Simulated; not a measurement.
# HfTeS under changes of volume

One of the cells (27.761 Å³/atom); the others are scaled copies at fixed shape and fractional positions:

```
Hf Te S
1.0
     3.81538    0.00000    0.00000
    -1.90769    3.30422    0.00000
     0.00000    0.00000    6.60612
Hf Te S
1 1 1
Cartesian
  0.0000 2.2028 0.1973
  0.0000 0.0000 4.9376
  1.9077 1.1014 1.4713
```

The cell comes from a database or a generator and needn't be the stable form of this composition.

| Quantity | Value |
| --- | --- |
| Program | unnamed code |
| Functional | r2SCAN |
| Potentials or basis | all-electron LAPW, scalar-relativistic |
| Cutoff | 233 eV (chosen from the basis error) |
| Basis error allowed | 0.002 eV/atom |
| k mesh | 8 × 8 × 4 |
| Occupations | fermi-dirac, width 0.05 eV |
| Spin | no spin polarisation |

```csv
volume (Å³/atom),energy over the lowest point (meV/atom),pressure (GPa),largest force (eV/Å)
26.095,?,?,?
26.650,14.92,3.9,0.583
27.206,4.47,2.1,0.301
27.761,0.00,0.5,0.072
28.316,0.96,-1.0,0.199
28.871,6.86,-2.4,0.421
29.426,17.29,-3.6,0.626
```

Q: What does the run at 26.095 Å³/atom give?

A: Energy over the lowest point 31.91 meV/atom; pressure 5.9 GPa; largest force 0.889 eV/Å.

Worked out: A Birch-Murnaghan fit of order 3 (a polynomial in V^(-2/3)) to the other rows has its minimum at 27.93 Å³/atom with B0 = V·E''(V) = 77 GPa and B' = 3.6 at fixed shape and positions, which overstates the stiffness. It gives 31.89 meV/atom at 26.095 Å³/atom, against the run's 31.91, and -dE/dV = 5.9 GPa, against 5.9.

Energies are extrapolated to zero smearing.

Run times: 7 timed runs behind this (r2SCAN single point; inputs of 3 atoms) took 28 to 30 s of wall time each (median 29 s), on 2 threads of Arm Neoverse V2. Launch command: `dft run input.yaml --threads 2 --pin off --max-ram 8192MiB --backend cpu --events-out ev --progress --plain --runs-dir out`. The hosts were shared, so the times are rough. The program was a development build.
